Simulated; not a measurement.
All numbers below come from DFT PBE, scalar-relativistic, plane waves, PAW. Settings: cutoff 420 eV, Γ-centred meshes spaced at most about 0.3 Å⁻¹, and about 0.25 Å⁻¹ or finer for metals (2π included), Gaussian smearing. No spin polarisation.

Each guess is relaxed in cell and atoms at zero pressure, on a coarse mesh first where it starts far from rest and then on a converged one. The steps can't lower the symmetry of the start, but it can rise. Energies are static (0 K, no zero-point motion).

Two unrelaxed guesses for Si2W:

A.

```cif
data_structure
_symmetry_space_group_name_H-M 'P4mm'
_symmetry_Int_Tables_number 99
_cell_length_a 4.4325
_cell_length_b 4.4325
_cell_length_c 4.8918
_cell_angle_alpha 90.000
_cell_angle_beta 90.000
_cell_angle_gamma 90.000
_cell_volume 96.11
loop_
_atom_site_label
_atom_site_type_symbol
_atom_site_symmetry_multiplicity
_atom_site_Wyckoff_symbol
_atom_site_fract_x
_atom_site_fract_y
_atom_site_fract_z
_atom_site_occupancy
Si1 Si 4 f 0.73058 0.50000 0.81125 1
W1 W 2 c 0.50000 0.00000 0.28047 1
```

B.

```cif
data_structure
_symmetry_space_group_name_H-M 'Cmmm'
_symmetry_Int_Tables_number 65
_cell_length_a 5.3905
_cell_length_b 7.1539
_cell_length_c 2.7224
_cell_angle_alpha 90.000
_cell_angle_beta 90.000
_cell_angle_gamma 90.000
_cell_volume 104.98
loop_
_atom_site_label
_atom_site_type_symbol
_atom_site_symmetry_multiplicity
_atom_site_Wyckoff_symbol
_atom_site_fract_x
_atom_site_fract_y
_atom_site_fract_z
_atom_site_occupancy
Si1 Si 4 e 0.25000 0.25000 0.00000 1
W1 W 2 a 0.00000 0.00000 0.00000 1
```

Question: Where do they end, and which end is lower?

Answer: B ends lower, by 0.76 eV/atom. A: P4mm at 16.0 Å³/atom → P4/mmm at 22.2 Å³/atom; B: Cmmm at 17.5 Å³/atom → Cmmm at 19.8 Å³/atom. Counting Si atoms around W (those within 1.25 times the shortest such distance or 1.15 times the sum of covalent radii), the end of A and the end of B both have W 4. The end of A holds Si–Si nets (shortest 2.20 Å); in the end of B the shortest Si–Si distance is 2.68 Å, near bonding range too. End of A. Conventional cell: a = 5.430 Å, c = 4.527 Å. Around Si lie 3 Si at 2.20–2.28 Å and 2 W at 2.52 Å; W is surrounded by 4 Si at 2.52 Å. End of B. Conventional cell: a = 5.502 Å, b = 8.082 Å, c = 2.677 Å. Si has 2 W at 2.44 Å and 4 Si at 2.68–2.75 Å; W has 4 Si at 2.44 Å and 2 W at 2.68 Å.

Ends held by symmetry can be saddle points. Neither end is the lowest form computed: that has space group I4/mmm (No. 139), is reached from a cell as deposited in COD and lies 1.12 eV/atom below the better end. Even the lowest of the cells shown lies +0.78 eV/atom against the elements. These runs have no spin–orbit coupling, which can matter for W.

Some types were kept out of the candidates beforehand, so the set may lack a known form.
